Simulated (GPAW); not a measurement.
The system is TaN.

```
Ta N
1.0
     0.00000    2.21132    2.21132
     2.21132    0.00000    2.21132
     2.21132    2.21132    0.00000
Ta N
1 1
Direct
  0.50000 0.50000 0.50000
  0.00000 0.00000 0.00000
```

The cell comes from a database or a generator and needn't be the stable form of this composition.

* Program: GPAW 26.7.0
* Task: relaxation of cell and atoms
* Functional: PBEsol
* Dispersion: D3(BJ)+ATM
* Potentials or basis: PAW data sets generated in the run's folder for this functional
* Cutoff: 800 eV
* Basis: pw
* k mesh: 10 × 10 × 10
* Occupations: fermi-dirac, width 0.05 eV
* Spin: no spin polarisation

At the start: pressure -16.5 GPa; volume 10.81 Å³/atom.

Task: How do energy, volume and symmetry change on relaxing?

Result: Over 4 steps the energy falls by 25.7 meV/atom and the volume is 10.30 Å³/atom (-4.8 %); space group Fm-3m (No. 225, to 0.05 Å).

Step by step:
```
step  energy change (eV)  largest force (eV/Å)  pressure (GPa)  volume (Å³)
   1              0.0000                0.0000          -16.48        21.63
   2             -0.0386                0.0000           -8.92        21.12
   3             -0.0513                0.0000            0.59        20.56
   4             -0.0515                0.0000           -0.02        20.59
```

Final structure:
```yaml
crystal:
  lattice:
    - [0.00000, 2.17555, 2.17555]
    - [2.17555, 0.00000, 2.17555]
    - [2.17555, 2.17555, 0.00000]
  atoms:
    - { symbol: Ta, position: [0.50000, 0.50000, 0.50000] }
    - { symbol: N, position: [0.00000, 0.00000, 0.00000] }
```

Caveat: the real-space grid changes only in steps as the cell moves; pairwise dispersion overbinds metals, which lowers pressure and volume.

Run time: the GPAW run behind this (2 atoms in its input) took 71 s of wall time on one thread of Arm Neoverse V2. The host was shared with other jobs, which can slow a run.
